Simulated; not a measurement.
**FePt3 (Isoferroplatinum): relaxation of cell and atoms with RPBE**

FePt3 (Isoferroplatinum):

```
CELL_PARAMETERS angstrom
3.86400 0.00000 0.00000
0.00000 3.86400 0.00000
0.00000 0.00000 3.86400
ATOMIC_POSITIONS crystal
Pt 0.50000 0.50000 0.00000
Pt 0.50000 0.00000 0.50000
Pt 0.00000 0.50000 0.50000
Fe 0.00000 0.00000 0.00000
```

```yaml
Program: an electronic-structure code
Task: relaxation of cell and atoms
Functional: RPBE
Potentials_or_basis: built-in PAW
Cutoff: "420 eV (not typed: the program's choice for these potentials)"
k_mesh: 7 × 7 × 7
Occupations: fermi-dirac, width 0.05 eV
Spin: collinear spin, ferromagnetic start
Starting_moments: "[0.0, 0.0, 0.0, 3.0] μB"
```

```json
{"Relaxed volume": "15.29 Å³/atom", "Relaxed cell": "a = 3.940 Å, b = 3.940 Å, c = 3.940 Å, α = 90.00°, β = 90.00°, γ = 90.00°", "Space group after relaxing (to 0.05 Å)": "Pm-3m (No. 221)", "Energy gained by relaxing": "36.1 meV/atom", "Ionic steps": "7", "Pressure after relaxing": "0.0 GPa", "Band gap on the k mesh": "none (metal or under the smearing width)", "Net moment": "4.55 μB per cell", "Absolute moment": "4.78 μB per cell", "Site moments": "Pt +0.42; Fe +3.38 μB"}
```

Step by step:
```tsv
step	energy change (eV)	largest force (eV/Å)	volume (Å³)
1	0.0000	0.0000	57.69
2	-0.0040	0.0000	65.01
3	-0.1405	0.0000	61.62
4	-0.1427	0.0000	61.20
5	-0.1445	0.0000	61.20
6	-0.1445	0.0000	61.18
7	-0.1445	0.0000	61.18
```

Final structure:
```
CELL_PARAMETERS angstrom
3.94032 0.00000 0.00000
0.00000 3.94032 0.00000
0.00000 0.00000 3.94032
ATOMIC_POSITIONS crystal
Pt 0.50000 0.50000 0.00000
Pt 0.50000 0.00000 0.50000
Pt 0.00000 0.50000 0.50000
Fe 0.00000 0.00000 0.00000
```

Levels at points of the mesh, in eV from the Fermi level:
Spin up:
| k point | band 33 | band 34 | band 35 | band 36 | band 37 | band 38 | band 39 | band 40 | band 41 | band 42 |
| --- | --- | --- | --- | --- | --- | --- | --- | --- | --- | --- |
| (0.00, 0.00, 0.00) | -0.90 | -0.14 | 0.31 | 0.31 | 0.31 | 1.59 | 1.59 | 1.59 | 7.79 | 7.79 |
Spin down:
| k point | band 29 | band 30 | band 31 | band 32 | band 33 | band 34 | band 35 | band 36 |
| --- | --- | --- | --- | --- | --- | --- | --- | --- |
| (0.00, 0.00, 0.00) | 0.19 | 0.69 | 0.69 | 0.69 | 0.97 | 0.97 | 1.09 | 1.09 |

It took 27 s on 2 threads of Intel(R) Xeon(R) Platinum 8175M CPU @ 2.50GHz (Skylake/Cascade Lake) (shared host), peak memory 0.45 GiB.

Caveat: the plane-wave basis is chosen anew once the cell has moved, so the energies of steps on either side of that aren't comparable; the PAW data sets come from PBE, with cores solved anew for the run's functional, which leaves a small shift of forces and pressure. Spin-orbit coupling is left out, which matters for the levels of Pt.
